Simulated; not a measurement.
# Te2Ru: the cost of one run

Method: DFT, r2SCAN, no spin polarisation, plane waves, PAW.

## Step 1: Geometry

It takes space group Pnnm (No. 58, orthorhombic). Conventional cell: a = 5.353 Å, b = 6.479 Å, c = 4.059 Å, α = 90.00°, β = 90.00°, γ = 90.00°. Ru (site symmetry 2/m) is surrounded by 6 Te at 2.65 to 2.67 Å. Around Te (site symmetry m) lie 3 Ru at 2.65 to 2.67 Å and 1 Te at 2.90 Å.

Structure file:

```
CELL_PARAMETERS angstrom
5.35349 0.00000 0.00000
0.00000 6.47933 0.00000
0.00000 0.00000 4.05880
ATOMIC_POSITIONS crystal
Ru 0.00000 0.00000 0.00000
Ru 0.50000 0.50000 0.50000
Te 0.21810 0.36760 0.00000
Te 0.78190 0.63240 0.00000
Te 0.71810 0.13240 0.50000
Te 0.28190 0.86760 0.50000
```

It starts from an earlier solution of the starting cell (checkpoint.read).

## Step 2: The relaxation

Contents of input.yaml:

```yaml
crystal:
  lattice:
    - [5.35349333, 0.0, 0.0]
    - [0.0, 6.47933049, 0.0]
    - [0.0, 0.0, 4.05880082]
  atoms:
    - { symbol: Ru, position: [0.0, 0.0, 0.0] }
    - { symbol: Ru, position: [0.5, 0.5, 0.5] }
    - { symbol: Te, position: [0.2181, 0.3676, 0.0] }
    - { symbol: Te, position: [0.7819, 0.6324, 0.0] }
    - { symbol: Te, position: [0.7181, 0.1324, 0.5] }
    - { symbol: Te, position: [0.2819, 0.8676, 0.5] }
  symmetry: { tolerance: 0.0003 }
kpoints:
  mp_grid: { grid: [5, 4, 6], shift: [0, 0, 0] }
magnetization:
  spin_polarized: false
scf:
  occupations: { method: methfessel_paxton, width: 0.1686 }
  lower_state_search: "off"
hamiltonian:
  pseudopotentials: { kind: paw }
  xc: r2scan
basis:
  ecutwfc: 500
  fft_grid_basis: typed
relax:
  max_steps: 80
  cell: { p_target: 0.0 }
  f_tol: 0.03
output:
  forces: true
  stress: true
  eigenvalues: true
  bader: true
  populations: true
  elf: true
  write_potential: true
  volumetric_format: npy
  dos:
    e_range: [-12, 8]
    de: 0.05
    projected: { site_lists: { Ru: [Ru], Te: [Te] } }
checkpoint:
  read: saved_state
```

Command:

```sh
dft run input.yaml --threads 2 --pin off --max-ram 3584MiB --backend cpu --events-out ev --progress --plain --runs-dir out
```

**Question.** How long does this run take on 2 threads of Arm Neoverse V2, shared host, and how much memory does it need?

About 2.1 min, with a peak of 0.83 GiB.
